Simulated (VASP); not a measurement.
# GdZn: equation of state with PBE

GdZn:

```xyz
2
Lattice="3.6180 0.0000 0.0000 0.0000 3.6180 0.0000 0.0000 0.0000 3.6180" Properties=species:S:1:pos:R:3 pbc="T T T"
Gd    0.0000    0.0000    0.0000
Zn    1.8090    1.8090    1.8090
```

```yaml
Program: VASP 6.6.1
Task: equation of state
Functional: PBE
Potentials_or_basis: VASP PAW PBE potentials, release 64 (Gd, Zn)
Cutoff: 520 eV
k_mesh: 7 × 7 × 7
Occupations: fermi-dirac, width 0.05 eV
Spin: collinear spin, ferromagnetic start
Starting_moments: "[7.0, 0.0] μB"
Further_INCAR_settings: ALGO = Normal; EDIFF = 1e-07; NBANDS = 26
```

```
Equilibrium volume                      : 23.49 Å³/atom
Bulk modulus                            : 54 GPa
Pressure derivative of the bulk modulus : 4.2
```

Energy against volume, from the lowest point:
```tsv
volume (Å³/atom)	energy (meV/atom)
22.259	11.84
22.732	4.17
23.206	0.36
23.680	0.00
24.153	2.74
24.627	8.27
25.100	16.35
```

All runs of the series together: 11 min on 1 thread of Intel(R) Xeon(R) Platinum 8559C (Emerald Rapids), on a shared host.

Caveat: without U or exact exchange the f levels are misplaced, which can close gaps and shift moments and volumes. The state reached can hang on the start; a lower one may exist.
